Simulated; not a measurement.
Se (R-3) from a database of computed structures, relaxed with r2SCAN+rVV10, was run in a PAW code under altered settings. All numbers are computed, without spin polarisation but where a row says otherwise.

```yaml
crystal:
  lattice:
    - [5.62475, 3.24745, 1.48853]
    - [-5.62475, 3.24745, 1.48853]
    - [0.00000, -6.49490, 1.48853]
  atoms:
    - { symbol: Se, position: [0.83930, 0.71504, 0.08414] }
    - { symbol: Se, position: [0.71504, 0.08414, 0.83930] }
    - { symbol: Se, position: [0.08414, 0.83930, 0.71504] }
    - { symbol: Se, position: [0.16070, 0.28496, 0.91586] }
    - { symbol: Se, position: [0.28496, 0.91586, 0.16070] }
    - { symbol: Se, position: [0.91586, 0.16070, 0.28496] }
```

The base run's other keys:
```yaml
kpoints:
  mp_grid: { grid: [4, 4, 4] }
hamiltonian:
  xc: pbesol
scf:
  occupations: { method: fixed }
  n_extra_bands: 5
```

It takes 7 iterations with 3197 plane waves at 420 eV and 14 k points, and leaves a mean stress of -0.32 GPa. The gap over this mesh is 1.235 eV. It ran on 4 threads of Arm Neoverse N1 (shared host).

Outcomes, with energy and stress as changes against the base:
```csv
setting,outcome,ΔF (meV/atom),Δ mean stress (GPa),gap on the mesh (eV),iterations,wall time
scf.mixing.preconditioner: none,converged,0.0,0.00,1.235,6,3 s
scf.mixing.ndim: 2,converged,0.0,0.00,1.235,9,4 s
scf.mixing.preconditioner: resta,converged,0.0,0.00,1.235,7,3.6 s
scf.occupations: fermi_dirac 0.05,converged,0.0,0.00,1.235,7,3.6 s
scf.eigensolver.kind: dense,refused,–,–,–,–,0.26 s
scf.occupations: methfessel_paxton 0.5,converged,+2.2,-0.08,1.233,7,3.5 s
hamiltonian.dispersion: d4,converged,-203,-1.16,1.235,7,3.7 s
scf.occupations: cold 0.001,converged,0.0,0.00,1.235,7,3.6 s
basis.ecutwfc: 250,"converged, warned",+400,+0.24,1.225,7,2 s
basis.ecutrho_ratio: 12,converged,0.0,0.00,1.235,7,4.4 s
basis.ecutwfc: 900,converged,-0.8,-0.01,1.235,7,11 s
scf.max_iter: 3,not converged,–,–,–,3,3.3 s
```
A dash marks a value that wasn't obtained or can't be compared. Stress is positive in compression. The base took 4.5 s.

- scf.eigensolver.kind: dense. The input is refused before any iteration. Error: memory limit exceeded: the `scf loop` phase needs 5.88 GiB against the run's memory maximum of 4.50 GiB; largest carriers: dense eigenproblem work in flight 3.13 GiB, dense eigenproblem matrices 2.12 GiB, unmodelled-tail allowance 0.36 GiB, projector tables 0.12 GiB, wavefunctions 0.04 GiB […]
- scf.occupations: methfessel_paxton 0.5. The free energy moves by +2.2 meV an atom, the mean stress by -0.08 GPa and the gap on the mesh by -0.003 eV (to 1.233). The term −TS is +12.7 meV an atom, of a sign that arises since this scheme's broadening is partly negative. The width begins to be felt.
- hamiltonian.dispersion: d4. The free energy moves by -203 meV an atom, the mean stress by -1.16 GPa and the gap on the mesh by 0.000 eV (to 1.235). A pairwise correction adds to energy, forces and stress and leaves the bands alone.
- basis.ecutwfc: 250. 1485 plane waves in place of 3197. The free energy moves by +400 meV an atom, the mean stress by +0.24 GPa and the gap on the mesh by -0.010 eV (to 1.225). The basis is too small: these are errors of the cutoff. Warned: cutoff below recommended.
- scf.max_iter: 3. The run did not converge. It stopped after 3 iterations; the base needs 7. Nothing that it printed is a property of the solid. Error: did not converge after 3 iterations: dr2 = 4.36e-4 (threshold 1.00e-7), under the density mixer `msr1`, which `scf.mixing.algorithm: auto` chose by the deck's other keys (type `scf.mixing.algorithm: msr1` to keep it) […]

Within 1 meV an atom, 0.1 GPa and 0.005 eV of the base stay: scf.mixing.preconditioner: none; scf.mixing.ndim: 2; scf.mixing.preconditioner: resta; scf.occupations: fermi_dirac 0.05; scf.occupations: cold 0.001; basis.ecutrho_ratio: 12; basis.ecutwfc: 900.

Spin-orbit coupling is left out.
